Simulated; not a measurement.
# Point defect: H interstitial in InGaAs2

Method: DFT PBE, scalar-relativistic, plane waves, PAW. Settings: 420 eV cutoff, 3×3×3 k-mesh, Gaussian smearing of 0.10 eV, no spin polarisation.

Host crystal, relaxed:

```yaml
crystal:
  lattice:
    - [4.20908, 0.00000, 0.00000]
    - [0.00000, 4.20908, 0.00000]
    - [0.00000, 0.00000, 5.99974]
  atoms:
    - { symbol: In, position: [0.00000, 0.00000, 0.50000] }
    - { symbol: Ga, position: [0.50000, 0.50000, 0.00000] }
    - { symbol: As, position: [0.50000, 0.00000, 0.76927] }
    - { symbol: As, position: [0.00000, 0.50000, 0.23073] }
```

Supercell of 32 atoms, rows in host cell vectors: 0 -2 1; -2 0 -1; 2 0 -1. Atoms relax at the host's cell, keeping the symmetry that the supercell leaves at the site. The cell is small, so energies carry finite-size errors of tenths of an eV. The host is a metal.

A cell with an odd number of electrons and no spin polarisation is a metal by construction and may be lower with spin.

Defect: H interstitial, charge 0.

Command:

```bash
dft run input.yaml --threads 4 --pin off --max-ram 10240MiB --backend cpu --events-out ev --progress --plain --runs-dir out
```

The input:

```yaml
crystal:
  lattice:
    - [0.0, -8.4181630989, 5.9997409559]
    - [-8.4181630989, 0.0, -5.9997409559]
    - [8.4181630989, 0.0, -5.9997409559]
  atoms:
    - { symbol: In, position: [0.5, 0.0, 0.0] }
    - { symbol: In, position: [0.0, 0.25, 0.25] }
    - { symbol: In, position: [0.5, 0.25, 0.75] }
    - { symbol: In, position: [0.5, 0.75, 0.25] }
    - { symbol: In, position: [0.0, 0.0, 0.5] }
    - { symbol: In, position: [0.0, 0.5, 0.0] }
    - { symbol: In, position: [0.5, 0.5, 0.5] }
    - { symbol: In, position: [0.0, 0.75, 0.75] }
    - { symbol: Ga, position: [0.25, 0.75, 0.5] }
    - { symbol: Ga, position: [0.75, 0.0, 0.75] }
    - { symbol: Ga, position: [0.25, 0.0, 0.25] }
    - { symbol: Ga, position: [0.25, 0.5, 0.75] }
    - { symbol: Ga, position: [0.75, 0.75, 0.0] }
    - { symbol: Ga, position: [0.75, 0.25, 0.5] }
    - { symbol: Ga, position: [0.25, 0.25, 0.0] }
    - { symbol: Ga, position: [0.75, 0.5, 0.25] }
    - { symbol: As, position: [0.5, 0.9903642792, 0.7403642792] }
    - { symbol: As, position: [0.0, 0.2403642792, 0.9903642792] }
    - { symbol: As, position: [0.5, 0.2403642792, 0.4903642792] }
    - { symbol: As, position: [0.5, 0.7403642792, 0.9903642792] }
    - { symbol: As, position: [0.0, 0.9903642792, 0.2403642792] }
    - { symbol: As, position: [0.0, 0.4903642792, 0.7403642792] }
    - { symbol: As, position: [0.5, 0.4903642792, 0.2403642792] }
    - { symbol: As, position: [0.0, 0.7403642792, 0.4903642792] }
    - { symbol: As, position: [0.25, 0.2596357208, 0.7596357208] }
    - { symbol: As, position: [0.75, 0.5096357208, 0.0096357208] }
    - { symbol: As, position: [0.25, 0.5096357208, 0.5096357208] }
    - { symbol: As, position: [0.25, 0.0096357208, 0.0096357208] }
    - { symbol: As, position: [0.75, 0.2596357208, 0.2596357208] }
    - { symbol: As, position: [0.75, 0.7596357208, 0.7596357208] }
    - { symbol: As, position: [0.25, 0.7596357208, 0.2596357208] }
    - { symbol: As, position: [0.75, 0.0096357208, 0.5096357208] }
    - { symbol: H, position: [0.75, 0.5, 0.75] }
basis:
  ecutwfc: 420
  xc_grid: 2
kpoints:
  mp_grid: { grid: [3, 3, 3], shift: [0.0, 0.0, 0.0] }
hamiltonian:
  xc: pbe
scf:
  occupations: { method: gaussian, width: 0.1 }
output:
  forces: true
  stress: false
  eigenvalues: true
  write_density: true
  write_potential: true
  elf: true
  volumetric_format: npy
relax:
  adjacent_minimum: "off"
  f_tol: 0.025
  max_steps: 45
```

From the output:

```
Warning: RAYON_NUM_THREADS=4 ignored (pool sized by the plan → 4); use --threads N
Crystal: 33 atoms, lattice volume = 850.349 Å³
Basis set: ecut = 420 eV, 16585 PW (Γ), exchange–correlation on 144×144×144 points (8 copies of the dense FFT grid, shifted against one another)
Bands: 270, of which v1, the nominal top of the filled ones, is band 225 counted from 1 (224 counted from 0)
Symmetry: 8 space group operations
Space group: I-42m (ITA 121), of the structure as read, at distance tolerance 9.5e-5 Å
k-points: 6 of 27 (time reversal used)
relax step   1: F+E_penalty+E_count = -152767.65068556 eV  Δ(F+E_penalty+E_count) = +0.000e0 eV  max|allowed force component| = 1.132e-1 eV/Å  Δτ_max = 0.0000 Å
relax step   2: F+E_penalty+E_count = -152767.65455517 eV  Δ(F+E_penalty+E_count) = -3.870e-3 eV  max|allowed force component| = 3.915e-2 eV/Å  Δτ_max = 0.0231 Å
relax step   3: F+E_penalty+E_count = -152767.65605737 eV  Δ(F+E_penalty+E_count) = -1.502e-3 eV  max|allowed force component| = 4.992e-3 eV/Å  Δτ_max = 0.0066 Å
SCF converged after 8 iterations
Free energy (F): -152767.656057 eV
E sigma→0 (E₀):  -152767.643027 eV
Fermi energy:    7.345516 eV
```

The relaxation gained 0.01 eV in 3 steps. Time: 4.4 min on 4 threads of Arm Neoverse V2, on a shared host, peak memory 4.6 GiB.